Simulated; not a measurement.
Input and command of a calculation (plane waves; scalar-relativistic PAW potentials unless the input names others):

```yaml
crystal:
  lattice:
    - [2.8072945027, 0.0, 0.0]
    - [-1.4036472513, 2.4311883552, 0.0]
    - [0.0, 0.0, 27.6216976796]
  atoms:
    - { symbol: Pt, position: [0.0, 0.0, 0.0] }
    - { symbol: Pt, position: [0.3333333333, 0.6666666667, 0.0840566165] }
    - { symbol: Pt, position: [0.6666666667, 0.3333333333, 0.1669918295] }
    - { symbol: Pt, position: [0.0, 0.0, 0.25] }
    - { symbol: Pt, position: [0.3333333333, 0.6666666667, 0.3330081705] }
    - { symbol: Pt, position: [0.6666666667, 0.3333333333, 0.4159433835] }
    - { symbol: Pt, position: [0.3333333333, 0.6666666667, 0.9159433835] }
    - { symbol: Pt, position: [0.6666666667, 0.3333333333, 0.8330081705] }
    - { symbol: Pt, position: [0.0, 0.0, 0.75] }
    - { symbol: Pt, position: [0.3333333333, 0.6666666667, 0.6669918295] }
    - { symbol: Pt, position: [0.6666666667, 0.3333333333, 0.5840566165] }
    - { symbol: Pt, position: [0.0, 0.0, 0.5] }
basis:
  ecutwfc: 420
kpoints:
  mp_grid: { grid: [1, 1, 1] }
hamiltonian:
  xc: pbe
scf:
  occupations: { method: gaussian, width: 0.1 }
  max_iter: 60
output:
  forces: true
  eigenvalues: true
  stress: true
```

```bash
dft run input.yaml --threads 2 --pin off --max-ram 5120MiB --backend cpu --events-out ev --progress --plain --runs-dir out
```

Abridged log:
```
Basis set: ecut = 420 eV, 3753 PW (Γ), exchange–correlation on 40×40×384 points (8 copies of the dense FFT grid, shifted against one another)
Bands: 130, of which v1, the nominal top of the filled ones, is band 108 counted from 1 (107 counted from 0)
Symmetry: 24 space group operations
k-points: 1
SCF iter   1: F=—  HF=-150329.294809 eV  |F-HF|=—  |Δ(HF+E_count)|=         —  Δρ=1.14e-1  dr2=1.94e1  ethr=1.77e-3  ⟨swp⟩=7.0  Hψ=470  notcnv=0  defer=3
SCF iter   2: F=—  HF=-150326.630528 eV  |F-HF|=—  |Δ(HF+E_count)|=    2.66e0  Δρ=6.15e-2  dr2=5.86e0  ethr=1.77e-3  ⟨swp⟩=3.0  Hψ=246  notcnv=0  defer=10
SCF iter   3: F=—  HF=-150325.459057 eV  |F-HF|=—  |Δ(HF+E_count)|=    1.17e0  Δρ=1.05e-2  dr2=3.88e-1  ethr=1.77e-3  ⟨swp⟩=2.0  Hψ=192  notcnv=0  defer=10
SCF iter   4: F=—  HF=-150325.445790 eV  |F-HF|=—  |Δ(HF+E_count)|=   1.33e-2  Δρ=4.03e-3  dr2=6.84e-2  ethr=1.80e-4  ⟨swp⟩=1.0  Hψ=150  notcnv=0  defer=10
SCF iter   5: F=—  HF=-150325.442646 eV  |F-HF|=—  |Δ(HF+E_count)|=   3.14e-3  Δρ=2.48e-3  dr2=1.47e-2  ethr=3.17e-5  ⟨swp⟩=1.0  Hψ=120  notcnv=0  defer=10
SCF iter   6: F=—  HF=-150325.441393 eV  |F-HF|=—  |Δ(HF+E_count)|=   1.25e-3  Δρ=1.05e-3  dr2=2.67e-3  ethr=6.78e-6  ⟨swp⟩=1.0  Hψ=120  notcnv=0  defer=10
SCF iter   7: F=—  HF=-150325.441038 eV  |F-HF|=—  |Δ(HF+E_count)|=   3.55e-4  Δρ=5.02e-4  dr2=1.43e-3  ethr=1.24e-6  ⟨swp⟩=1.0  Hψ=120  notcnv=0  defer=10
SCF iter   8: F=—  HF=-150325.441024 eV  |F-HF|=—  |Δ(HF+E_count)|=   1.42e-5  Δρ=1.35e-4  dr2=1.57e-4  ethr=6.61e-7  ⟨swp⟩=1.0  Hψ=120  notcnv=0  defer=10
SCF iter   9: F=—  HF=-150325.440926 eV  |F-HF|=—  |Δ(HF+E_count)|=   9.73e-5  Δρ=2.82e-5  dr2=3.88e-6  ethr=7.29e-8  ⟨swp⟩=1.0  Hψ=120  notcnv=0  defer=10
SCF iter  10: F=—  HF=-150325.440932 eV  |F-HF|=—  |Δ(HF+E_count)|=   6.24e-6  Δρ=1.02e-5  dr2=5.85e-7  ethr=1.80e-9  ⟨swp⟩=1.0  Hψ=120  notcnv=0  defer=10
SCF iter  11: F=-150325.440932 eV  HF=-150325.440932 eV  |F-HF|=2.92e-8  |Δ(HF+E_count)|=   5.36e-9  Δρ=2.20e-6  dr2=3.16e-8  ethr=4.63e-11  ⟨swp⟩=11.0  Hψ=561  notcnv=0
SCF 1 converged in 11 iterations: F = -150325.440932 eV  dr2 = 3.16e-8
SCF converged after 11 iterations
Free energy (F): -150325.440932 eV
Harris-Foulkes:  -150325.440932 eV  (|F-HF|=2.92e-8)
Internal energy: -150325.269508 eV  (E = F + TS)
E sigma→0 (E₀):  -150325.355220 eV
Entropy (-TS):   -0.171424 eV (-14.285 meV/atom)
Fermi energy:    20.441049 eV
--- Forces (eV/Å), atoms counted from 1 ---
  atom   1  Pt     0.00000000     0.00000000     0.00000000
  atom   2  Pt     0.00000000     0.00000000    -0.26103614
  atom   3  Pt     0.00000000     0.00000000    -0.02007316
  atom   4  Pt     0.00000000     0.00000000     0.00000000
  atom   5  Pt     0.00000000     0.00000000     0.02007316
  atom   6  Pt     0.00000000     0.00000000     0.26103614
  atom   7  Pt     0.00000000     0.00000000     0.26103614
  atom   8  Pt     0.00000000     0.00000000     0.02007316
  atom   9  Pt     0.00000000     0.00000000     0.00000000
  atom  10  Pt     0.00000000     0.00000000    -0.02007316
  atom  11  Pt     0.00000000     0.00000000    -0.26103614
  atom  12  Pt     0.00000000     0.00000000     0.00000000
--- Stress (GPa, compression-positive) ---
      -33.080555       0.000000       0.000000
        0.000000     -33.080555       0.000000
        0.000000       0.000000      -5.491181
  P = ⅓ Tr σ = -23.8841 GPa (-238.841 kbar)
```

Problem. Find the fault.

Solution. The fault is one k-point for a small cell (kpoints.mp_grid.grid: [21, 21, 4] → [1, 1, 1], the first being the value of the sound run). Setting it back cures it. The run converged all the same, with an energy at zero smearing 4.1 eV/atom below the reference's, pressure -23.88 GPa, largest force 0.261 eV/Å, no gap on the mesh, so convergence alone doesn't show that an input is right. A reference run from the same start on usual settings converged with pressure -0.85 GPa, largest force 0.014 eV/Å, no gap on the mesh.

Time: 0.73 s on 2 threads of Intel(R) Xeon(R) 6975P-C (Granite Rapids), on a shared host, peak memory 0.38 GiB.